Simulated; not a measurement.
**GaPO₄: gradients before and after relaxing the atoms**

Start: a refined structure from the COD, taken as it stands.

Space group P3_121 (No. 152); a = 4.8730, c = 11.0320 Å, γ = 120.00°.

| site | Wyckoff | site symmetry | x | y | z |
| --- | --- | --- | --- | --- | --- |
| Ga | 3a | .2. | 0.4560 | 0.0000 | 0.3333 |
| P | 3b | .2. | 0.4558 | 0.0000 | 0.8333 |
| O7 | 6c | 1 | 0.4067 | 0.3186 | 0.3921 |
| O13 | 6c | 1 | 0.4087 | 0.2738 | 0.8719 |

One atom of each set is listed.

The numbers come from a DFT calculation (PBE, plane waves and PAW, scalar-relativistic, 420 eV cutoff, Γ-centred 5×5×2 k-points, Fermi–Dirac smearing 0.02 eV).

The largest force at the start is 0.81 eV/Å. Relaxing the ions at fixed cell moves them by 0.067 Å at most (atom 15, O) and 0.054 Å rms.

```csv
site,moved (Å),first shell before,first shell after,V_zz before (10²¹ V/m²),η before
Ga,0.022,4 O at 1.81–1.82 Å,4 O at 1.83–1.84 Å,2.97,0.44
P,0.025,4 O at 1.52–1.53 Å,4 O at 1.55 Å,-0.44,0.75
O7,0.060,"1 P at 1.53 Å, 1 Ga at 1.81 Å, angle 134°","1 P at 1.55 Å, 1 Ga at 1.83 Å, angle 131°",11.29,0.40
O13,0.067,"1 P at 1.52 Å, 1 Ga at 1.82 Å, angle 134°","1 P at 1.55 Å, 1 Ga at 1.84 Å, angle 130°",11.10,0.31
```

Problem. How do the gradients change?

Solution. 

| site | V_zz after | η after | change of V_zz |
| --- | --- | --- | --- |
| Ga | 2.65 | 0.66 | -0.32 |
| P | -0.23 | 0.90 | +0.21 |
| O7 | 11.47 | 0.48 | +0.18 |
| O13 | 11.25 | 0.40 | +0.15 |

The largest change of V_zz is on Ga, from 2.97 to 2.65. The whole tensor moves most on O13, by 0.67 along its most changed direction. In per cent, |V_zz| changes by -11 on Ga, +1 to +2 on O (all sites that start above 0.5). Where |V_zz| stays above 0.1, η moves most on Ga, from 0.44 to 0.66.

Of two timed runs behind this (inputs of 18 atoms), the shorter took 22 s of wall time and the longer 1.8 min, on one thread of Intel Xeon Platinum 8488C (Sapphire Rapids). Launch command: `dft run input.yaml --threads 1 --pin off --max-ram 2560MiB --backend cpu --events-out ev --progress --plain --runs-dir out`. The hosts were shared, and the program was a development build.
